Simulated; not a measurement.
Free-standing chains of the atoms of CsI, named by their start (strip: triangular double chain, ladder: square double chain); atoms and period are relaxed, and energies count from relaxed bulk CsI (Fm-3m, not its usual structure, 55.69 Å³/atom, gap on the mesh 3.91 eV).

Level of theory: DFT PBEsol, scalar-relativistic, plane waves, PAW.

Cutoff 420 eV, Gaussian smearing of 0.05 eV, energies at zero smearing, symmetry of each start kept, collinear spin where a moment is listed.

```
          start atoms k mesh excess energy (eV per host atom) period (Å) gap on the mesh (eV) highest filled level or Fermi level under vacuum (eV)
   linear chain      2  1×1×10                             0.427       7.023                  3.57                                                      -
dimerised chain      2  1×1×10                             0.427       7.043                  3.57                                                      -
   zigzag chain      2  1×1×11                             0.424       6.899                  3.70                                                      -
   ladder chain      4  1×1×10                             0.265       7.259                  3.85                                                   5.24
   strip chain*      2  1×1×18                             0.423       7.041                  3.69                                                      -
```

Zero in every row: size of the moment (μB per cell).

* ends far from its start.

Spin-orbit coupling is left out, which matters for the bands of heavy elements. An odd mesh misses points on the zone edge, so a gap read on it can be too wide.

Each run keeps its start's symmetry and one magnetic start, so lower states can exist. Rows stand on unlike meshes and boxes, so starts that end alike can differ by a few hundredths of an eV per atom.

Cost: 5 runs of about 38 core-minutes in all, on Intel Xeon Platinum 8259CL (Skylake/Cascade Lake) (shared hosts).